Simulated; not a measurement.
**Field gradients of SrLu2O4 from run to run**

Cell of run 1: a computed structure from the Materials Project (it need not be an observed phase), taken as it stands.

```cif
data_SrLu2O4
_symmetry_space_group_name_H-M 'Cmcm'
_symmetry_Int_Tables_number 63
_cell_length_a 3.3126
_cell_length_b 10.9466
_cell_length_c 11.0249
_cell_angle_alpha 90.000
_cell_angle_beta 90.000
_cell_angle_gamma 90.000
loop_
_atom_site_label
_atom_site_type_symbol
_atom_site_symmetry_multiplicity
_atom_site_Wyckoff_symbol
_atom_site_fract_x
_atom_site_fract_y
_atom_site_fract_z
Sr Sr 4 c 0.5000 0.1107 0.7500
Lu Lu 8 f 0.5000 0.6340 0.4283
O7 O 4 b 0.5000 0.0000 0.5000
O9 O 4 c 0.5000 0.5539 0.2500
O10 O 8 f 0.5000 0.7362 0.6068
```

One atom of each set is listed; the run and its k-mesh use a cell of 14 atoms with edges of 5.72, 5.72, 11.02 Å.

All runs are DFT with the program (plane waves and PAW, scalar-relativistic unless spin–orbit coupling is named, Γ-centred meshes, Fermi–Dirac smearing where given) in this cell.

Run 1: PBE, gradients read without the response of the cores, atoms as given; 420 eV, 7×7×2 k-points, smearing 0.02 eV.
Run 2: r2SCAN, gradients read without the response of the cores, atoms as given; 500 eV, 7×7×2 k-points, smearing 0.02 eV.
Run 3: LDA, gradients read without the response of the cores, atoms as given; 420 eV, 7×7×2 k-points, smearing 0.02 eV; the PAW files are those made for PBE.

```csv
run,Sr V_zz (η),Lu V_zz (η),O7 V_zz (η),O9 V_zz (η),O10 V_zz (η)
1,5.31 (0.27),-16.29 (0.76),1.46 (0.04),1.08 (0.73),-1.87 (0.29)
2,5.51 (0.25),-16.65 (0.76),1.42 (0.14),1.06 (0.71),-1.85 (0.31)
3,?,?,?,?,?
```

V_zz in 10²¹ V/m².

Problem. Estimate the row of run 3.

Solution. Sr: 5.42 (0.30); Lu: -16.19 (0.74); O7: 1.42 (0.11); O9: 1.11 (0.54); O10: -1.85 (0.32). It lies nearest to run 1, from whose tensors on these sites it differs by 0.34 at most (largest principal value of the difference, on Lu).

Without spin–orbit coupling the gradients at and beside Lu can be off by some per cent, at some sites by more. In run 1 the atoms aren't at the calculated equilibrium (largest force 0.26 eV/Å). The cell isn't the equilibrium one in run 3 (calculated pressure -8 GPa), and the entry's cell may itself be off.

Time and hardware: 3 timed runs behind this (inputs of 14 atoms) took 44 to 79 s of wall time each, on one thread of Intel Xeon Platinum 8375C (Ice Lake). Launch command: `dft run input.yaml --threads 1 --pin off --max-ram 3072MiB --backend cpu --events-out ev --progress --plain --runs-dir out`. The hosts were shared, so the times are rough. The program was a development build.
